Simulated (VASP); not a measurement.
## A VASP 6.6.1 single-point calculation on AgBr

INCAR

```
SIGMA = 0.02
EDIFF = 1E-7
LDAUJ = 0 0
ENCUT = 520
LWAVE = .FALSE.
LCHARG = .FALSE.
GGA = PE
LDAUL = 2 -1
PREC = Accurate
LDAU = .TRUE.
NSW = 0
ISMEAR = -1
LASPH = .TRUE.
LDAUU = 8.0 0
IBRION = -1
LMAXMIX = 4
ISIF = 2
NELM = 61
LREAL = .FALSE.
LDAUTYPE = 2
NBANDS = 16
```

KPOINTS

```
KPOINTS created by Atomic Simulation Environment
0
Gamma
12 12 12
0 0 0
```

POSCAR

```
Ag Br
 1.0000000000000000
     0.0000000000000000    2.8927623001081866    2.8927623001081866
     2.8927623001081866    0.0000000000000000    2.8927623001081866
     2.8927623001081866    2.8927623001081866   -0.0000000000000000
 Ag  Br
   1   1
Cartesian
 -0.0000000000000000 -0.0000000000000000  0.0000000000000000
  2.8927623001081866  2.8927623001081866  2.8927623001081866
```

The recommended PBE PAW datasets give the neutral cell 18 valence electrons.

Command

```
mpirun -np 1 vasp_std
```

OSZICAR

```
N       E                     dE             d eps       ncg     rms          rms(c)
DAV:   1     0.101037480458E+03    0.10104E+03   -0.86315E+03  2368   0.997E+02
DAV:   2     0.120198859765E+00   -0.10092E+03   -0.95129E+02  2912   0.217E+02
DAV:   3    -0.323482196911E+01   -0.33550E+01   -0.33504E+01  2768   0.412E+01
DAV:   4    -0.325310414379E+01   -0.18282E-01   -0.18281E-01  2992   0.328E+00
DAV:   5    -0.325330175593E+01   -0.19761E-03   -0.19761E-03  2776   0.321E-01    0.558E+00
DAV:   6    -0.325541700518E+01   -0.21152E-02   -0.56606E-02  2760   0.264E+00    0.360E+00
DAV:   7    -0.328176010652E+01   -0.26343E-01   -0.56597E-02  2504   0.211E+00    0.735E-01
DAV:   8    -0.328389220582E+01   -0.21321E-02   -0.44069E-03  2856   0.543E-01    0.162E-01
DAV:   9    -0.328417135306E+01   -0.27915E-03   -0.35849E-04  2848   0.136E-01    0.434E-02
DAV:  10    -0.328422750791E+01   -0.56155E-04   -0.36900E-05  2928   0.513E-02    0.271E-02
DAV:  11    -0.328424316588E+01   -0.15658E-04   -0.18444E-05  2712   0.300E-02    0.257E-03
DAV:  12    -0.328424354182E+01   -0.37594E-06   -0.40735E-07  3064   0.556E-03    0.141E-03
DAV:  13    -0.328424366281E+01   -0.12099E-06   -0.14065E-07  2512   0.296E-03    0.268E-04
DAV:  14    -0.328424367759E+01   -0.14779E-07   -0.86826E-09  1840   0.793E-04
   1 F= -.32842437E+01 E0= -.32842437E+01  d E =-.435877E-11
```

Standard output (part)

```
POSCAR found type information on POSCAR AgBr
 POSCAR found :  2 types and       2 ions
 LDA part: xc-table for (Slater+PW92), standard interpolation
 POSCAR, INCAR and KPOINTS ok, starting setup
 WAVECAR not read
 entering main loop
```

From OUTCAR

```
k-points           NKPTS =     72   k-points in BZ     NKDIM =     72   number of bands    NBANDS=     16

   NELECT =      18.0000    total number of electrons

   dimension x,y,z NGX =    30 NGY =   30 NGZ =   30
   dimension x,y,z NGXF=    60 NGYF=   60 NGZF=   60

  energy-cutoff  :      520.00
  volume of cell :       48.41
      direct lattice vectors                 reciprocal lattice vectors
     0.000000000  2.892762300  2.892762300    -0.172845173  0.172845173  0.172845173
     2.892762300  0.000000000  2.892762300     0.172845173 -0.172845173  0.172845173
     2.892762300  2.892762300  0.000000000     0.172845173  0.172845173 -0.172845173

 k-points in reciprocal lattice and weights: KPOINTS created by Atomic Simulation Env
   0.00000000  0.00000000  0.00000000       0.001
   0.08333333  0.00000000  0.00000000       0.005
   0.16666667  0.00000000  0.00000000       0.005
   0.25000000  0.00000000  0.00000000       0.005
   0.33333333  0.00000000  0.00000000       0.005
   0.41666667  0.00000000  0.00000000       0.005
   0.50000000  0.00000000  0.00000000       0.002
   0.08333333  0.08333333  0.00000000       0.003
   ...

 E-fermi :   2.7289

 k-point     1 :       0.0000    0.0000    0.0000
  band No.  band energies     occupation
      1     -11.6519      2.00000
      2      -2.4631      2.00000
      3      -2.4631      2.00000
      4      -2.3250      2.00000
      5      -2.3250      2.00000
      6      -2.3250      2.00000
      7       1.4273      2.00000
      8       1.4273      2.00000
      9       1.4273      2.00000
     10       4.1790      0.00000
     11      12.7336      0.00000
     12      12.7336      0.00000
     13      12.7336      0.00000
     14      14.5631      0.00000
     15      15.2595      0.00000
     16      15.2595      0.00000

 k-point     2 :       0.0833    0.0000    0.0000
  band No.  band energies     occupation
      1     -11.6266      2.00000
      2      -2.5001      2.00000
      3      -2.5001      2.00000
      4      -2.3379      2.00000
      5      -2.3166      2.00000
      6      -2.3166      2.00000
      7       1.1081      2.00000
      8       1.4885      2.00000
      9       1.4885      2.00000
     10       4.5762      0.00000
     11      12.1436      0.00000
     12      12.7075      0.00000
     13      12.7075      0.00000
     14      14.2504      0.00000
     15      14.2504      0.00000
     16      14.8371      0.00000

 k-point     3 :       0.1667    0.0000    0.0000
  band No.  band energies     occupation
      1     -11.5563      2.00000
      2      -2.6029      2.00000
      3      -2.6029      2.00000
      4      -2.3832      2.00000
      5      -2.2855      2.00000
      6      -2.2855      2.00000
      7       0.4934      2.00000
      8       1.6517      2.00000
      9       1.6517      2.00000
     10       5.4118      0.00000
     11      11.2277      0.00000
     12      12.3022      0.00000
     13      12.3022      0.00000
     14      13.8924      0.00000
     15      13.8924      0.00000
     16      14.5647      0.00000

 ...

  Total        0.1922707      0.1922707      0.1922707      0.0000000      0.0000000     -0.0000000
  in kB        6.3629049      6.3629049      6.3629049      0.0000000      0.0000000     -0.0000000
  external PRESSURE =       6.3629049 kB  Pullay stress =       0.0000000 kB

 POSITION                                       TOTAL-FORCE (eV/Angst)
 -----------------------------------------------------------------------------------
      0.00000      0.00000      0.00000         0.000000      0.000000     -0.000000
      2.89276      2.89276      2.89276         0.000000      0.000000      0.000000
 -----------------------------------------------------------------------------------
    total drift:                               -0.000000      0.000000      0.000000

  FREE ENERGIE OF THE ION-ELECTRON SYSTEM (eV)
  ---------------------------------------------------
  free  energy   TOTEN  =        -3.2842436776 eV

  energy  without entropy=       -3.2842436776  energy(sigma->0) =       -3.28424368
```

It converged. Results: gap between bands v and c on the k mesh 1.89 eV; least direct gap on the k mesh 2.75 eV; pressure 0.6 GPa. Band v is the last that the valence electrons fill when counted band by band, and c is the next.

On sound settings PBE gives a gap of 0.68 eV on its mesh and a pressure of 1.1 GPa for the intended cell.

The run took about 47 s on one core of a shared host (Intel Xeon Platinum 8488C) and held 0.21 GiB at most.
